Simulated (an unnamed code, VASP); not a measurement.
## One calculation of TaS, two programs

Contents of INCAR:

```
SYSTEM = TaS
ALGO = Fast ; EDIFF = 1E-6
ENCUT = 520 ; GGA = PE
ISIF = 2 ; ISMEAR = 0
LASPH = .TRUE. ; LCHARG = .FALSE.
LREAL = .FALSE. ; LWAVE = .FALSE.
NBANDS = 16 ; NELM = 100
PREC = Accurate ; SIGMA = 0.15
```

File KPOINTS:

```
k-points
0
G
  18 18 14
  0 0 0
```

POSCAR

```
TaS
1.0
    3.2808899246      0.0000000000      0.0000000000
   -1.6404449623      2.8413340218      0.0000000000
    0.0000000000      0.0000000000      3.3327070000
Ta S
1 1
Direct
    0.6666666667      0.3333333333      0.0000000000
    0.0000000000      0.0000000000      0.5000000000
```

Input for the unnamed code:

```yaml
crystal:
  lattice:
    - [3.2808899246, 0.0, 0.0]
    - [-1.6404449623, 2.8413340218, 0.0]
    - [0.0, 0.0, 3.332707]
  atoms:
    - { symbol: Ta, position: [0.6666666667, 0.3333333333, 0.0] }
    - { symbol: S, position: [0.0, 0.0, 0.5] }
basis:
  ecutwfc: 420
kpoints:
  mp_grid: { grid: [18, 18, 14] }
hamiltonian:
  xc: pbe
scf:
  occupations: { method: gaussian, width: 0.15 }
output:
  forces: true
  stress: true
  eigenvalues: true
```

The cell comes from a database or a generator and needn't be the stable form of this composition.

Alike in both runs: task single point; functional PBE; k mesh 18 × 18 × 14; occupations gaussian, width 0.15 eV; no spin polarisation.

```csv
,VASP,unnamed code
version,VASP 6.6.1,unnamed code
potentials or method,"VASP PAW PBE potentials, release 64 (Ta_pv, S)","scalar-relativistic, plane waves, PAW"
plane-wave cutoff (eV),520,420
valence electrons in the cell,17,19
```

The unnamed code gave:

| Quantity | Value |
| --- | --- |
| gap on the k mesh at the Fermi level (eV) | none |
| pressure (GPa) | -0.3 |
| largest component of the traceless stress (GPa) | 0.34 |

**Question.** What did VASP give for the same quantities?

**Answer.** gap on the k mesh at the Fermi level (eV): none; pressure (GPa): -0.1; largest component of the traceless stress (GPa): 0.43.

A gap of «none» marks a metal or a gap that the smearing closes. The two sets of potentials don't hold the same shells in valence.

Spin-orbit coupling is left out, which matters for the levels of Ta.
